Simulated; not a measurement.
# What a change of settings does to a run on Li

The cell is COD entry 9008473, as deposited and not checked against the literature; nothing was relaxed. The listed cell was then made from it by scaling, straining or moving an atom.

First run: DFT, r2SCAN, all-electron LAPW, scalar-relativistic.

Command: `dft run input.yaml --threads 1 --pin off --max-ram 2048MiB --backend cpu --events-out ev --progress --plain --runs-dir out` The run took 2.2 s on 1 thread of Arm Neoverse V2, on a shared host, peak memory 0.2 GiB.

```yaml
crystal:
  lattice:
    - [0.0, 2.1722395951, 2.1722395951]
    - [2.1722395951, 0.0, 2.1722395951]
    - [2.1722395951, 2.1722395951, 0.0]
  atoms:
    - { symbol: Li, position: [0.0, 0.0, 0.0] }
kpoints:
  mp_grid: { grid: [16, 16, 16] }
scf:
  occupations: { method: fermi_dirac, width: 0.05 }
hamiltonian:
  xc: r2scan
  pseudopotentials: { kind: all_electron, lapw: { basis_error: 0.0005 } }
output:
  forces: true
  stress: true
  eigenvalues: true
```

Result: converged; pressure 0.31 GPa; 5 SCF iterations.

The input is then changed:

```diff
@@ -9,5 +9,5 @@
   mp_grid: { grid: [16, 16, 16] }
 scf:
-  occupations: { method: fermi_dirac, width: 0.05 }
+  occupations: { method: gaussian, width: 0.2 }
 hamiltonian:
   xc: r2scan
@@ -17,3 +17,5 @@
   stress: true
   eigenvalues: true
+magnetization:
+  spin_polarized: true
```

(1) Predict the outcome of the changed run.

Results:

(1) It converged; pressure 0.31 GPa; moment 0.00 μB; 8 SCF iterations.
